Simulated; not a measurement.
**MgF2: stress in a strained cell**

Aim: deform MgF2 (equal xx and yy strain of +1 %) and compute stress, forces and field gradients with LAPW, PAW and all-electron datasets made for the crystal.

Program: an electronic-structure code. Level of theory: DFT PBE, scalar-relativistic. These are calculated values, not measurements.

## Step 1: Starting point

The structure is tetragonal, space group P4_2/mnm (No. 136). The conventional cell has a = 4.621 Å, b = 4.621 Å, c = 3.016 Å, α = 90.00°, β = 90.00°, γ = 90.00°. Mg (site symmetry mmm) is surrounded by 6 F at 1.98 Å. Around F (site symmetry m2m) lie 3 Mg at 1.98 Å.

As a file:

```
Mg F
1.0
     4.62130    0.00000    0.00000
     0.00000    4.62130    0.00000
     0.00000    0.00000    3.01590
Mg F
2 4
Direct
  0.00000 0.00000 0.00000
  0.50000 0.50000 0.50000
  0.30280 0.30280 0.00000
  0.19720 0.80280 0.50000
  0.69720 0.69720 0.00000
  0.80280 0.19720 0.50000
```

Atoms are numbered in the order of the input: Mg1, Mg2, F3, F4, F5, F6.

## Step 2: After the deformation

Space group P4_2/mnm before, P4_2/mnm after.

## Step 3: Full-potential LAPW

Contents of input.yaml:

```yaml
crystal:
  lattice:
    - [4.667513, 0.0, 0.0]
    - [0.0, 4.667513, 0.0]
    - [0.0, 0.0, 3.0159]
  atoms:
    - { symbol: Mg, position: [0.0, 0.0, 0.0] }
    - { symbol: Mg, position: [0.5, 0.5, 0.5] }
    - { symbol: F, position: [0.3028, 0.3028, 0.0] }
    - { symbol: F, position: [0.1972, 0.8028, 0.5] }
    - { symbol: F, position: [0.6972, 0.6972, 0.0] }
    - { symbol: F, position: [0.8028, 0.1972, 0.5] }
kpoints:
  mp_grid: { grid: [5, 5, 7] }
  band_path:
    path:
      - [0.0, 0.0, 0.0]
      - [0.0, 0.5, 0.0]
      - [0.5, 0.5, 0.0]
      - [0.0, 0.0, 0.0]
      - [0.0, 0.0, 0.5]
      - [0.0, 0.5, 0.5]
      - [0.5, 0.5, 0.5]
      - [0.0, 0.0, 0.5]
      - [0.0, 0.5, 0.0]
    npoints: 5
scf:
  occupations: { method: fermi_dirac, width: 0.02 }
hamiltonian:
  xc: pbe
  pseudopotentials: { kind: all_electron, lapw: { basis_error: 0.001 } }
output:
  forces: true
  stress: true
  eigenvalues: true
```

On the command line:

```bash
$ dft run input.yaml --threads 2 --pin off --max-ram 6144MiB --backend cpu --events-out ev --progress --plain --runs-dir out
```

Log, cut to the lines that bear on the results:

```text
LAPW: plane waves up to 9.775 Å⁻¹, error target 1.0e-3 eV per atom; small_component_spin mean_spin; F in spheres of 0.983 Å, 7 of its electrons in bands, Dirac shells []; Mg in spheres of 1.009 Å, 10 of its electrons in bands, Dirac shells []
[...]
Pseudopotentials: kind: all_electron
Pseudopotential: Mg, LAPW, valence charge 10, Koelling and Harmon's equation, gaussian nucleus
Pseudopotential: F, LAPW, valence charge 7, Koelling and Harmon's equation, gaussian nucleus
Functional definition: PBE
[...]
Crystal: 6 atoms, lattice volume = 65.703 Å³
Basis set: ecut = 364.0540723820224 eV, 1049 PW (Γ), exchange–correlation at level 2
Bands: 30, of which v1, the nominal top of the filled ones, is band 24 counted from 1 (23 counted from 0)
Symmetry: 16 space group operations
Space group: P42/mnm (ITA 136), of the structure as read, at distance tolerance 4.0e-5 Å
k-points: 24 of 175
[...]
SCF iter   1: F=—  HF=-21790.430977 eV  |F-HF|=—  |Δ(HF+E_count)|=         —  Δρ=7.07e-2  dr2=3.17e0  ethr=6.61e-3  ⟨swp⟩=2.0  Hψ=4661  notcnv=0
[...]
the basis was enlarged: its passes take 685.5 KiB over the memory plan, 2 of 2 planned eigensolver slots
[...]
SCF iter   8: F=-21787.911312 eV  HF=-21787.911312 eV  |F-HF|=7.17e-10  |Δ(HF+E_count)|=   1.12e-6  Δρ=2.24e-6  dr2=4.20e-9  ethr=1.26e-9  ⟨swp⟩=3.0  Hψ=2338  notcnv=0
[...]
NSCF: frozen V_eff on 41 k-points
SCF converged after 8 iterations
Free energy (F): -21787.911312 eV
[...]
E sigma→0 (E₀):  -21787.911312 eV
Fermi energy:    5.752359 eV
[...]
--- Forces (eV/Å), atoms counted from 1 ---
  atom   1  Mg     0.00000000    -0.00000000     0.00000000
  atom   2  Mg     0.00000000     0.00000000     0.00000000
  atom   3  F     -0.02818887    -0.02818887     0.00000000
  atom   4  F      0.02818887    -0.02818887     0.00000000
  atom   5  F      0.02818887     0.02818887     0.00000000
  atom   6  F     -0.02818887     0.02818887     0.00000000
[...]
--- Stress (GPa, compression-positive) ---
        3.107256       0.000000       0.000000
        0.000000       3.107256       0.000000
        0.000000       0.000000       6.024589
  P = ⅓ Tr σ = 4.0797 GPa (40.797 kbar)
--- Band table (eV; the first three rows and the last of 24) ---
[...]
```

It took 8.2 s on 2 threads of Intel Xeon 6975P-C (Granite Rapids), shared host; peak memory 0.42 GiB.

Result: pressure 4.08 GPa; gap 7.10 eV, direct at Γ; largest force 0.040 eV/Å.

## Step 4: PAW on the default files

Contents of input.yaml:

```yaml
crystal:
  lattice:
    - [4.667513, 0.0, 0.0]
    - [0.0, 4.667513, 0.0]
    - [0.0, 0.0, 3.0159]
  atoms:
    - { symbol: Mg, position: [0.0, 0.0, 0.0] }
    - { symbol: Mg, position: [0.5, 0.5, 0.5] }
    - { symbol: F, position: [0.3028, 0.3028, 0.0] }
    - { symbol: F, position: [0.1972, 0.8028, 0.5] }
    - { symbol: F, position: [0.6972, 0.6972, 0.0] }
    - { symbol: F, position: [0.8028, 0.1972, 0.5] }
kpoints:
  mp_grid: { grid: [5, 5, 7] }
scf:
  occupations: { method: fermi_dirac, width: 0.02 }
hamiltonian:
  xc: pbe
  pseudopotentials: { kind: paw }
output:
  forces: true
  stress: true
  eigenvalues: true
  efg: { contact_densities: true }
```

On the command line:

```bash
$ dft run input.yaml --threads 2 --pin off --max-ram 6144MiB --backend cpu --events-out ev --progress --plain --runs-dir out
```

Log:

```text
Engine: dft
Pseudopotentials: kind: paw
Pseudopotential: Mg, paw, valence charge 10, recommended cutoff 420 eV (normal)
Pseudopotential: F, paw, valence charge 7, recommended cutoff 420 eV (normal)
Functional definition: PBE
  parameter kappa = 0.804
  parameter beta = 0.06672455060314922
  exchange = pbe_x(kappa = kappa, mu = beta*pi^2/3)
  correlation = pbe_c(beta = beta)
Crystal: 6 atoms, lattice volume = 65.703 Å³
Basis set: ecut = 420 eV, 1259 PW (Γ), exchange–correlation on 64×64×48 points (8 copies of the dense FFT grid, shifted against one another)
Bands: 30, of which v1, the nominal top of the filled ones, is band 24 counted from 1 (23 counted from 0)
Symmetry: 16 space group operations
Space group: P42/mnm (ITA 136), of the structure as read, at distance tolerance 4.0e-5 Å
k-points: 24 of 175
Non-local potential: Mg, projectors of the file, l = 0: 3, l = 1: 2, l = 2: 1
Non-local potential: F, projectors of the file, l = 0: 2, l = 1: 2, l = 2: 1
PAW form: soft (Blöchl's): semilocal exchange-correlation on the pseudo side does not see the compensation charge
PAW one-centre angular grid: Mg, 110 points (default); XC on 64 Gauss nodes
PAW one-centre angular grid: F, 110 points (default); XC on 64 Gauss nodes
Initial density: superposition of atomic densities (neutral atoms: chi_scale 0, normalization atom), corrected by the library's trained network
Initial wavefunctions: pseudopotential atomic-orbital guess
Functional: x = pbe(κ = 0.804, μ = 0.2195149727645171), c = pbe(β = 0.06672455060314922)
SCF iter   1: F=—  HF=-7091.071867 eV  |F-HF|=—  |Δ(HF+E_count)|=         —  Δρ=7.11e-4  dr2=2.21e-4  ethr=1.77e-3  ⟨swp⟩=6.0  Hψ=3287  notcnv=0
preconditioner: auto → Resta (q_TF=auto, 2.589 Å⁻¹)  ε∞=2.7  [insulator: Δε(μ)=7.110 eV  Ē_g=19.714 eV  σ=0.020 eV  W_gap=1.00  n_scr=18 (ndim 8)  ℏωp=25.9 eV  f_vac=0.093  D(μ)=0.00/eV (n_scr^D=0)  ε∞_Penn≈2.7]
SCF iter   2: F=—  HF=-7091.071848 eV  |F-HF|=—  |Δ(HF+E_count)|=   1.94e-5  Δρ=4.00e-4  dr2=9.01e-5  ethr=4.61e-7  ⟨swp⟩=2.5  Hψ=1532  notcnv=0  defer=14
SCF iter   3: F=—  HF=-7091.072031 eV  |F-HF|=—  |Δ(HF+E_count)|=   1.83e-4  Δρ=1.74e-4  dr2=1.53e-5  ethr=1.88e-7  ⟨swp⟩=2.0  Hψ=1255  notcnv=0  defer=1
automatic band count: iteration 3 solves 29 bands in place of 30: the levels show a gap, and the empty bands left out lie too high to hold charge; the band table lists the bands solved (type scf.n_extra_bands for more)
SCF iter   4: F=—  HF=-7091.072028 eV  |F-HF|=—  |Δ(HF+E_count)|=   3.27e-6  Δρ=4.65e-5  dr2=9.89e-7  ethr=3.19e-8  ⟨swp⟩=2.2  Hψ=1165  notcnv=0  defer=1
SCF iter   5: F=—  HF=-7091.072029 eV  |F-HF|=—  |Δ(HF+E_count)|=   8.06e-7  Δρ=2.69e-5  dr2=2.72e-7  ethr=2.06e-9  ⟨swp⟩=2.0  Hψ=1223  notcnv=0  defer=1
SCF iter   6: F=-7091.072029 eV  HF=-7091.072029 eV  |F-HF|=1.16e-9  |Δ(HF+E_count)|=   3.90e-7  Δρ=6.56e-6  dr2=1.29e-8  ethr=2.08e-10  ⟨swp⟩=6.4  Hψ=2838  notcnv=0
SCF 1 converged in 6 iterations: F = -7091.072029 eV  dr2 = 1.29e-8
SCF converged after 6 iterations
Free energy (F): -7091.072029 eV
Harris-Foulkes:  -7091.072029 eV  (|F-HF|=1.16e-9)
Internal energy: -7091.072029 eV  (E = F + TS)
E sigma→0 (E₀):  -7091.072029 eV
Fermi energy:    5.925996 eV
--- Per-component energies (eV) ---
  E_band       = -821.862172
  E_kinetic    = 987.370603
  E_local      = -5329.976768  (includes V_loc(G=0)·N_el)
  E_nonlocal   = 483.890662
  E_hartree    = 1923.130411
  E_xc         = -380.868844
  E_vxc        = -488.708349  (∫ρ·V_xc dr)
  E_paw        = -1387.862408  (= ΣΔE_a)
  E_vpaw       = -320.713634  (= ΣTr[D̂ρ^β])
  E_aug_tail   = 0.008324  (compensation charges beyond the density's cutoff)
  E_ewald      = -3386.764009
  E_smearing   = -0.000000  (= −TS)
  E_closure    = -0.000000  (closes the sum)
  Σ components = -7091.072029   (vs F -7091.072029, Δ=0.00e0)
--- Forces (eV/Å), atoms counted from 1 ---
  atom   1  Mg     0.00000000    -0.00000000     0.00000000
  atom   2  Mg     0.00000000     0.00000000     0.00000000
  atom   3  F     -0.02641749    -0.02641749     0.00000000
  atom   4  F      0.02641749    -0.02641749     0.00000000
  atom   5  F      0.02641749     0.02641749     0.00000000
  atom   6  F     -0.02641749     0.02641749     0.00000000
  max |Σ_I F_I| component: 1.04e-17 eV/Å
--- Stress (GPa, compression-positive) ---
        3.072135       0.000000       0.000000
        0.000000       3.072135       0.000000
        0.000000       0.000000       5.999951
  P = ⅓ Tr σ = 4.0481 GPa (40.481 kbar)
--- PAW observables at the nuclei: V_zz in 10²¹ V/m², potentials from the cell's mean, atoms counted from 1 ---
  atom   1  Mg V_zz =    -0.491043   η = 0.9496   by run symmetry: allowed
            electrostatic potential = -1100.447845 V   contact ρ = 7795.433054 e/Å³
  atom   2  Mg V_zz =    -0.491043   η = 0.9496   by run symmetry: allowed
            electrostatic potential = -1100.447845 V   contact ρ = 7795.433054 e/Å³
  atom   3  F  V_zz =    -4.989503   η = 0.4364   by run symmetry: allowed
            electrostatic potential = -736.115472 V   contact ρ = 3125.497458 e/Å³
  atom   4  F  V_zz =    -4.989503   η = 0.4364   by run symmetry: allowed
            electrostatic potential = -736.115472 V   contact ρ = 3125.497458 e/Å³
  atom   5  F  V_zz =    -4.989503   η = 0.4364   by run symmetry: allowed
            electrostatic potential = -736.115472 V   contact ρ = 3125.497458 e/Å³
  atom   6  F  V_zz =    -4.989503   η = 0.4364   by run symmetry: allowed
            electrostatic potential = -736.115472 V   contact ρ = 3125.497458 e/Å³
--- Band table (eV; the first three rows and the last of 24) ---
  k-point 0: bands = ["-68.4810", "-68.4801", "-35.2561", "-35.2561", "-35.2339", "-35.2339", "-35.2304", "-35.2272", "-18.3520", "-17.5522", "-17.5522", "-17.4820", "-1.6949", "-0.1114", "0.2533", "0.2533", "0.5161", "0.5742", "1.1910", "1.1910", "1.6677", "2.0292", "2.0292", "2.3670", "9.4840", "14.6636", "14.6636", "16.2908", "16.7494"]
  k-point 1: bands = ["-68.4804", "-68.4797", "-35.2536", "-35.2536", "-35.2395", "-35.2367", "-35.2336", "-35.2336", "-18.2752", "-17.5394", "-17.5394", "-17.4865", "-1.5623", "0.0277", "0.3183", "0.3183", "0.3657", "0.4480", "1.0022", "1.0022", "1.2844", "1.9642", "1.9642", "2.2732", "10.0906", "15.1234", "15.1234", "16.5457", "16.7933"]
  k-point 2: bands = ["-68.4792", "-68.4787", "-35.2599", "-35.2580", "-35.2477", "-35.2477", "-35.2334", "-35.2334", "-18.0756", "-17.5221", "-17.5103", "-17.5103", "-1.2119", "-0.0310", "0.1797", "0.3798", "0.3798", "0.4141", "0.5617", "0.7277", "0.7277", "1.7830", "1.7830", "1.9879", "11.5538", "16.2099", "16.2099", "16.4472", "16.9705"]
  k-point 23: bands = ["-68.4780", "-68.4780", "-35.2759", "-35.2755", "-35.2424", "-35.2421", "-35.2340", "-35.2338", "-17.7009", "-17.6766", "-17.5284", "-17.5226", "-1.2676", "-1.2130", "-0.5256", "-0.5193", "0.5592", "0.8546", "0.9296", "1.1514", "1.6655", "1.7219", "1.8212", "1.8593", "14.8174", "15.5532", "15.6582", "16.0422", "17.2278"]
```

Run time: 0.96 s. Hardware: 2 threads of Intel Xeon 6975P-C (Granite Rapids), shared host; peak memory 0.41 GiB.

This run gives: pressure 4.05 GPa; gap on the k mesh 7.12 eV (an odd mesh misses the zone boundary); largest force 0.037 eV/Å; Vzz Mg1 -0.49 (η = 0.95), F3 -4.99 (η = 0.44) (10²¹ V/m²).

(Continued in part 2 of 2.)
